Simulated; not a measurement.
## K₂ZrO₃: ⁹¹Zr NMR of the central transition

Cell: an entry of the Crystallography Open Database (COD), taken as it stands.

Space group Pnma (No. 62); a = 5.9300, b = 10.4800, c = 7.0300 Å.

```csv
site,Wyckoff,site symmetry,x,y,z
K,8d,1,0.2640,0.5857,0.1143
Zr,4c,.m.,0.2730,0.2500,0.1598
O13,4c,.m.,0.1750,0.7500,0.3900
O17,8d,1,0.0150,0.1210,0.2340
```

One atom of each set is listed.

Method: Kohn–Sham DFT, PBE, plane waves and PAW, scalar-relativistic, 420 eV cutoff, Γ-centred 4×3×4 k-points, Fermi–Dirac smearing 0.02 eV.

⁹¹Zr has I = 5/2 and Q = -176.0 mb (Pyykkö 2018); at 16.4 T its Larmor frequency is ν₀ = 65.2 MHz. Only the quadrupole interaction is simulated: positions count from each site's isotropic chemical shift, and shift anisotropy, dipolar and J coupling are left out.

Problem. What does the ⁹¹Zr spectrum (static powder) show for each site?

Solution. 

```
site         first shell  C_Q (MHz)     η  P_Q (MHz)  δ_QIS (ppm)  breadth (kHz)
  Zr  5 O at 1.92–2.11 Å      -30.4  0.93       34.5        -1681            821
```

δ_QIS = −(ν_Q²/30ν₀²)[I(I+1) − 3/4](1 + η²/3) × 10⁶ ppm with ν_Q = 3|C_Q|/[2I(2I−1)]; it falls as 1/B₀² in ppm, and the breadth as 1/B₀ in kHz.

The largest force is 0.3 eV/Å, so the atoms aren't at the calculated equilibrium and relaxing them would move these values. Without spin–orbit coupling (the program notes it for Zr) the gradients can shift by some per cent, and by up to a factor of two, as the program warns.

The run behind this (24 atoms in its input) took 3.1 min (wall time) on one thread of Arm Neoverse N1, with a peak memory of 1.1 GiB. Command: `dft run input.yaml --threads 1 --pin off --max-ram 3072MiB --backend cpu --events-out ev --progress --plain --runs-dir out`. The host was shared, so the time is rough. The program was a development build.
